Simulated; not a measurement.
HfN:

```xyz
2
Lattice="0.0000 2.2560 2.2560 2.2560 0.0000 2.2560 2.2560 2.2560 0.0000" Properties=species:S:1:pos:R:3 pbc="T T T"
Hf   -0.0486    0.0514    0.0156
N     2.4714    2.1731    2.1692
```

The cell isn't the ideal one: atoms moved at random, drawn with an rms of 0.1 Å.

```yaml
Program: an electronic-structure code
Task: relaxation of cell and atoms
Functional: PBE
Dispersion: D4
Potentials_or_basis: built-in PAW
Cutoff: "420 eV (not typed: the program's choice for these potentials)"
k_mesh: 10 × 10 × 10
Occupations: fermi-dirac, width 0.1 eV
Spin: no spin polarisation
```

At the start: volume 11.48 Å³/atom.

Task: How do energy, volume and symmetry change on relaxing?

Result: It ends after 8 steps and the volume is 11.56 Å³/atom (+0.7 %); space group Fm-3m (No. 225, to 0.05 Å).

Step by step:
```
step  energy change (eV)  largest force (eV/Å)  volume (Å³)
   1              0.0000                3.7513        22.96
   2             -0.4779                1.5302        23.15
   3             -0.5775                0.0081        23.15
   4             -0.5783                0.0002        23.09
   5             -0.5783                0.0004        23.11
   6             -0.5788                0.0004        23.11
   7             -0.5788                0.0001        23.12
   8             -0.5788                0.0001        23.12
```

Final structure:
```yaml
crystal:
  lattice:
    - [0.00000, 2.26103, 2.26103]
    - [2.26103, 0.00000, 2.26103]
    - [2.26103, 2.26103, 0.00000]
  atoms:
    - { symbol: Hf, position: [0.97013, 0.01408, 0.02289] }
    - { symbol: N, position: [0.47013, 0.51408, 0.52289] }
```

Caveat: the plane-wave basis is chosen anew once the cell has moved, so the energies of steps on either side of that aren't comparable; the pressure holds a Pulay correction of +0.5 GPa for the finite cutoff.

Run time: the PBE+D4 cell relaxation behind this (2 atoms in its input) took 2.7 min of wall time on one thread of Intel Xeon Platinum 8259CL (Skylake/Cascade Lake). Launch command: `dft run input.yaml --threads 1 --pin off --max-ram 2560MiB --backend cpu --events-out ev --progress --plain --runs-dir out`. The host was shared, so the time is rough. The program was a development build.
